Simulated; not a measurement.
The cell is Ag₃SI (started from an entry of an open crystallographic database); cell and atoms were relaxed with r2SCAN. The symmetry is R3 (No. 146, trigonal); a = 6.921 Å, c = 8.545 Å in the conventional setting, 23.63 Å³ an atom. Around Ag lie 2 S at 2.54–2.58 Å and 2 I at 3.02–3.23 Å; around S lie 6 Ag at 2.54–2.58 Å; around I lie 6 Ag at 3.02–3.23 Å.

3 runs of the program on this cell differ in the functional (and in the settings that go with it). Levels are in eV from each run's valence top; v1 is the last filled band, c1 the first empty one.

Run A, mean stress -5.6 GPa (compression positive):

| point | v5 | v3 | v1 | c1 | c2 | c3 |
| --- | --- | --- | --- | --- | --- | --- |
| Γ | -2.30 | -0.59 | -0.42 | 0.39 | 2.21 | 2.21 |
| T | -2.66 | -1.39 | -1.27 | 3.80 | 4.51 | 4.51 |
| L | -1.74 | -1.23 | -0.56 | 2.97 | 3.26 | 3.57 |

Run B, mean stress 0.0 GPa (compression positive):

| point | v5 | v3 | v1 | c1 | c2 | c3 |
| --- | --- | --- | --- | --- | --- | --- |
| Γ | -2.36 | -0.58 | -0.44 | 0.97 | 2.74 | 2.74 |
| T | -2.74 | -1.36 | -1.23 | 4.31 | 5.06 | 5.06 |
| L | -1.73 | -1.24 | -0.56 | 3.58 | 3.85 | 4.14 |

Run C, mean stress +0.6 GPa (compression positive):

| point | v5 | v3 | v1 | c1 | c2 | c3 |
| --- | --- | --- | --- | --- | --- | --- |
| Γ | -2.65 | -0.55 | -0.47 | 2.16 | 4.11 | 4.11 |
| T | -3.20 | -1.63 | -1.46 | 5.81 | 6.57 | 6.57 |
| L | -1.91 | -1.41 | -0.69 | 5.07 | 5.34 | 5.51 |

Question: Match the runs to LDA, r2SCAN, PBE0.

Answer: A is LDA, B is r2SCAN, C is PBE0. In order of the gap: LDA 0.39, r2SCAN 0.97, PBE0 2.16 eV. The stress vanishes for r2SCAN, which relaxed the cell.

Spin-unpolarised throughout; all numbers are computed.

No spin-orbit coupling is included; it can move band edges with weight on the heavy atoms by tenths of an eV.

The program warns that its thresholds are loose for a hybrid's stress.

The meshes of the hybrids are coarse, so their gaps aren't converged to the digits shown.

Wall-clock times with 5 atoms in the input, where recorded: LDA single point, 15 s; PBE band structure, 19 s; r2SCAN single point, 25 s; PBE relaxation, 41 s; r2SCAN relaxation, 83 s. They ran on 2 threads (processor not recorded). Launch command: `dft run input.yaml --threads 2 --pin off --max-ram 29491MiB --backend cpu --events-out ev --progress --plain --runs-dir out`. The times give a sense of scale, and aren't a controlled comparison. The program was a development build.
